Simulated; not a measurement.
BAsO4:

```
CELL_PARAMETERS angstrom
-2.22900 2.22900 3.39800
2.22900 -2.22900 3.39800
2.22900 2.22900 -3.39800
ATOMIC_POSITIONS crystal
O 0.70000 0.12000 0.10000
O 0.02000 0.60000 0.90000
As 0.00000 0.00000 0.00000
O 0.88000 0.98000 0.58000
O 0.40000 0.30000 0.42000
B 0.75000 0.25000 0.50000
```

The cell isn't the ideal one: another cell of the same crystal, with 6 atoms.

Base run:

```yaml
Program: an electronic-structure code
Functional: LDA
Potentials_or_basis: built-in PAW
Cutoff: "420 eV (not typed: the program's choice for these potentials)"
k_mesh: 8 × 8 × 8
Occupations: gaussian, width 0.05 eV
Spin: no spin polarisation
```

Its results: band gap on the k mesh 5.04 eV, indirect (least direct gap 5.49 eV); pressure 0.6 GPa; largest force 1.640 eV/Å.

Question: The run is repeated on the same cell with these changes: functional from LDA to PBE; occupations from gaussian, width 0.05 eV to gaussian, width 0.1 eV. What comes out?

Answer: Band gap on the k mesh 5.22 eV, indirect (least direct gap 5.65 eV); pressure 10.0 GPa; largest force 1.911 eV/Å.

Caveats: forces of over 1 eV/Å show positions far from the minimum, so gaps and moduli don't describe the material at rest; the PAW data sets come from PBE, with cores solved anew for the run's functional, which leaves a small shift of forces and pressure (some runs).

A k mesh can miss the band edges.

Wall times with 6 atoms in the input: LDA single point, 9.2 s; PBE single point, 9.6 s. They ran on 2 threads of Arm Neoverse V1. Launch command: `dft run input.yaml --threads 2 --pin off --max-ram 5632MiB --backend cpu --events-out ev --progress --plain --runs-dir out`. Each time covers all that its run computed. The hosts were shared, and the program was a development build.
